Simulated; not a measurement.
Runs of the program on Li. Symmetry: Im-3m, No. 229, cubic system. Conventional cell: a = 3.509 Å, b = 3.509 Å, c = 3.509 Å, α = 90.00°, β = 90.00°, γ = 90.00°. Li (site symmetry m-3m) is surrounded by 8 Li at 3.04 Å.

```csv
task,level,cell,k mesh,cutoff (eV),smearing,gap on the mesh (eV),pressure (GPa),relaxed volume (Å³/atom)
elastic constants,PBEsol,as given,8 × 8 × 8,74,fermi-dirac 0.05 eV,none,(a),-
relaxation of cell and atoms,RPBE+D3(BJ),relaxed,11 × 11 × 11,-,fermi-dirac 0.05 eV,none,0.0,11.94
relaxation of cell and atoms,PBEsol,relaxed,11 × 11 × 11,-,fermi-dirac 0.05 eV,-,0.0,20.16
single point,LDA,as given,11 × 11 × 11,68,gaussian 0.05 eV,none,-1.6,-
```

Alike in all rows: potentials or basis all-electron LAPW, scalar-relativistic; no spin polarisation; basis error allowed 0.001 eV/atom.

Estimate the missing entries.

(a) -0.8.

Caveats: the k mesh is thin for a metal, which can move the energy by tens of meV per atom (some runs); a metal's response needs a denser mesh (some runs); the elastic tensor has a negative eigenvalue, so either the cell is unstable as it stands or the mesh is too thin (some runs); the volume moved by over 15 % (some runs); the volume moved by -45 % from the deposited cell, more than functionals usually miss (some runs); pairwise dispersion overbinds metals, which lowers pressure and volume (some runs).

A gap of «none» marks a metal or a gap under the smearing width.

Runs at the PBE level aren't shown here.

Wall times: LDA single point, 0.81 s; PBEsol cell relaxation, 1.8 s; PBEsol elastic-constant run, 3.3 s; RPBE+D3(BJ) cell relaxation, 3.9 s. They ran on one thread of Intel Xeon at 2.7 GHz. Launch command: `dft run input.yaml --threads 1 --pin off --max-ram 3072MiB --backend cpu --events-out ev --progress --plain --runs-dir out`. Each time covers all that its run computed. The hosts were shared, so the times are rough. The program was a development build.
